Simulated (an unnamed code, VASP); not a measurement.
AlAu in VASP and in the unnamed code

```
CELL_PARAMETERS angstrom
3.22394 0.00000 0.00000
0.00000 3.22394 0.00000
0.00000 0.00000 3.22394
ATOMIC_POSITIONS crystal
Al 0.00000 0.00000 0.00000
Au 0.50000 0.50000 0.50000
```

The cell comes from a database or a generator and needn't be the stable form of this composition.

Alike in both runs: task single point; functional PBE; k mesh 9 × 9 × 9; occupations fermi-dirac, width 0.1 eV; no spin polarisation.

```csv
,VASP,unnamed code
version,VASP 6.6.1,unnamed code
potentials or method,"VASP PAW PBE potentials, release 64 (Al, Au)","plane waves, PAW"
plane-wave cutoff (eV),520,490
valence electrons in the cell,14,22
```

```csv
,VASP,unnamed code,unnamed code less VASP
pressure (GPa),-0.7,-0.5,+0.18
```

With one functional, cell and mesh, what is left measures potentials, basis and numerics. The two sets of potentials don't hold the same shells in valence.

Spin-orbit coupling is left out, which matters for the levels of Au.
